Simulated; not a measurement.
Bands of BaZn

```
Ba Zn
1.0
     4.07851    0.00000    0.00000
     0.00000    4.07851    0.00000
     0.00000    0.00000    4.07851
Ba Zn
1 1
Direct
  0.00000 0.00000 0.00000
  0.50000 0.50000 0.50000
```

Atoms are numbered in the order listed.

The conventional cell has a = 4.079 Å, b = 4.079 Å, c = 4.079 Å, α = 90.00°, β = 90.00°, γ = 90.00°. Ba (atom 1) has 8 Zn at 3.53 Å as nearest neighbours. Around Zn (atom 2) lie 8 Ba at 3.53 Å.

Structure from Materials Project entry mp-902 (possibly hypothetical), not relaxed further.

No spin–orbit coupling, which matters for the heavy atoms here.

All numbers below come from an electronic-structure code, DFT, r2SCAN, all-electron LAPW, scalar-relativistic.

The runs use a Γ-centred 10×10×10 k mesh, Fermi–Dirac smearing of 0.03 eV, basis error target 0.25 meV/atom, no spin polarisation.

Points in fractions of the reciprocal vectors of this cell: Γ (0, 0, 0), X (0, 0.5, 0), M (0.5, 0.5, 0), R (0.5, 0.5, 0.5). The path joins them by straight lines in the order Γ–X–M–Γ–R–X–R–M; legs that retrace an earlier one aren't tabulated. Energies are in eV from the Fermi level.

Q: Metal or insulator at this level of theory?

A: No gap opens: metallic or semimetallic.

Q: Tabulate bands 21 to 27, counted from the lowest band of the run, along the path.

A: 
```csv
k (1/Å),point,band 21,band 22,band 23,band 24,band 25,band 26,band 27
0.00,Γ,-7.14,-7.14,-5.54,0.80,0.80,3.81,3.81
0.19,,-7.14,-7.14,-5.34,0.75,0.88,3.32,3.32
0.39,,-7.14,-7.14,-4.78,0.06,1.09,2.57,2.57
0.58,,-7.14,-7.14,-4.02,-1.10,1.35,2.04,2.04
0.77,X,-7.14,-7.12,-3.48,-1.80,1.47,1.86,1.86
0.96,,-7.14,-7.12,-3.54,-1.54,1.55,1.66,2.00
1.16,,-7.16,-7.11,-3.68,-0.87,1.08,2.03,2.41
1.35,,-7.17,-7.09,-3.83,0.02,0.80,1.92,3.04
1.54,M,-7.18,-7.08,-3.89,0.72,0.72,1.39,3.56
1.81,,-7.16,-7.10,-3.83,-0.17,0.79,2.14,2.92
2.09,,-7.15,-7.14,-4.27,-0.03,0.88,2.18,2.64
2.36,,-7.14,-7.14,-5.15,0.82,0.85,2.45,3.12
2.63,Γ,-7.14,-7.14,-5.54,0.80,0.80,3.81,3.81
2.96,,-7.15,-7.14,-4.97,0.90,0.90,1.98,3.25
3.30,,-7.14,-7.14,-3.93,0.38,0.38,1.38,3.03
3.63,,-7.10,-7.10,-3.11,-0.77,-0.77,0.87,4.32
3.96,R,-7.08,-7.08,-1.95,-1.25,-1.25,-1.25,6.11
4.24,,-7.10,-7.09,-2.93,-0.96,-0.89,0.42,4.49
4.51,,-7.14,-7.10,-3.50,-0.53,-0.13,2.68,2.94
4.78,,-7.14,-7.12,-3.56,-1.31,1.05,1.86,2.40
5.05,X,-7.14,-7.12,-3.48,-1.80,1.47,1.86,1.86
6.14,R,-7.08,-7.08,-1.95,-1.25,-1.25,-1.25,6.11
6.34,,-7.09,-7.08,-2.66,-1.05,-1.05,-0.24,4.63
6.53,,-7.13,-7.08,-3.35,-0.49,-0.49,1.30,2.95
6.72,,-7.17,-7.08,-3.76,0.27,0.27,1.79,3.08
6.91,M,-7.18,-7.08,-3.89,0.72,0.72,1.39,3.56
```

Time and hardware: the run behind this (2 atoms in its input) took 21 s on one thread (processor not recorded). The program was a development build.
